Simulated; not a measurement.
K2CO3: what a change does to the field gradients

Base: a structure deposited in the COD whose atoms were relaxed with PBE, the cell held.

```yaml
crystal:
  lattice:
    - [2.83750, -4.96000, 0.00000]
    - [2.83750, 4.96000, 0.00000]
    - [-0.83096, 0.00000, 6.96863]
  atoms:
    - { symbol: K, position: [0.66537, 0.33463, 0.25000] }
    - { symbol: K, position: [0.33463, 0.66537, 0.75000] }
    - { symbol: K, position: [0.00000, 0.00000, 0.50000] }
    - { symbol: K, position: [0.00000, 0.00000, 0.00000] }
    - { symbol: C, position: [0.66710, 0.33290, 0.75000] }
    - { symbol: C, position: [0.33290, 0.66710, 0.25000] }
    - { symbol: O, position: [0.79809, 0.20191, 0.75000] }
    - { symbol: O, position: [0.20191, 0.79809, 0.25000] }
    - { symbol: O, position: [0.78477, 0.58125, 0.70270] }
    - { symbol: O, position: [0.41875, 0.21523, 0.79730] }
    - { symbol: O, position: [0.21523, 0.41875, 0.29730] }
    - { symbol: O, position: [0.58125, 0.78477, 0.20270] }
```

Atoms are numbered from 1 in the order listed; like atoms form one site, named after its first atom.

All values are calculated (DFT, PBE, plane waves and PAW, scalar-relativistic, 420 eV cutoff, Γ-centred 5×5×3 k-points, Fermi–Dirac smearing 0.02 eV), not measured.

Gradients in 10²¹ V/m²:

```json
{"site": "K1", "atoms": "1, 2", "V_zz base": "3.57", "η base": "0.08", "V_zz variant": "3.21", "η variant": "0.08"}
{"site": "K3", "atoms": "3, 4", "V_zz base": "1.45", "η base": "0.56", "V_zz variant": "1.16", "η variant": "0.11"}
{"site": "C", "atoms": "5, 6", "V_zz base": "2.63", "η base": "0.00", "V_zz variant": "2.62", "η variant": "0.01"}
{"site": "O7", "atoms": "7, 8", "V_zz base": "-11.88", "η base": "0.96", "V_zz variant": "-11.84", "η variant": "0.97"}
{"site": "O9", "atoms": "9, 10, 11, 12", "V_zz base": "-11.83", "η base": "0.97", "V_zz variant": "-11.77", "η variant": "0.97"}
```

(1) Which change was made?
A. z compressed by 4 %, ions at fixed fractional positions
B. z stretched by 4 %, ions at fixed fractional positions
C. atom 5 (C) moved by 0.15 Å along (0.148, 0.016, -0.019) Å
D. volume scaled by 1.03, ions at fixed fractional positions

Answers

(1) A. The largest change of V_zz is on K1, from 3.57 to 3.21. In per cent, |V_zz| changes by -20 to -10 on K, 0 on C, 0 on O (all sites that start above 0.5). Where |V_zz| stays above 0.1, η moves most on K3, from 0.56 to 0.11.

Cost: 5 timed runs behind this (inputs of 12 atoms) took 16 to 93 s of wall time each (median 21 s), on one thread of Arm Neoverse V1. Launch command: `dft run input.yaml --threads 1 --pin off --max-ram 3072MiB --backend cpu --events-out ev --progress --plain --runs-dir out`. The hosts were shared with other jobs. The program was a development build.
